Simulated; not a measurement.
Crystal: TaSe2.

```xyz
3
Lattice="3.5098 0.0000 0.0000 -1.7549 3.0396 0.0000 0.0000 0.0000 6.5996" Properties=species:S:1:pos:R:3 pbc="T T T"
Ta    0.0000    0.0000    0.0000
Se    0.0000    2.0264    1.6275
Se    1.7549    1.0132    4.9721
```

The cell is a database's computed one.

Base run:

| Quantity | Value |
| --- | --- |
| Program | unnamed code |
| Functional | PBE |
| Potentials or basis | built-in PAW |
| Cutoff | 420 eV (not typed: the program's choice for these potentials) |
| k mesh | 9 × 9 × 4 |
| Occupations | gaussian, width 0.011 eV |
| Spin | no spin polarisation |

Its results: band gap on the k mesh none (metal or under the smearing width); pressure 1.2 GPa; largest force 0.310 eV/Å.

Problem. The run is repeated on the same cell with these changes: functional from PBE to LDA; occupations from gaussian, width 0.011 eV to fermi-dirac, width 0.05 eV. What comes out?

Solution. Band gap on the k mesh none (metal or under the smearing width); pressure -5.0 GPa; largest force 0.202 eV/Å.

Caveats: this functional lacks dispersion, which binds the layers, so the pressure and a relaxed spacing across them are unreliable (some runs); spin-orbit coupling is left out, which moves the levels of the heavy elements (some runs); the PAW data sets come from PBE, with cores solved anew for the run's functional, which leaves a small shift of forces and pressure (some runs).

Wall times with 3 atoms in the input: LDA band structure, 5 s; PBE single point, 6.5 s. They ran on 2 threads of Intel Xeon Platinum 8259CL (Skylake/Cascade Lake). Launch command: `dft run input.yaml --threads 2 --pin off --max-ram 5632MiB --backend cpu --events-out ev --progress --plain --runs-dir out`. The times give a sense of scale, and aren't a controlled comparison. The hosts were shared, and the program was a development build.
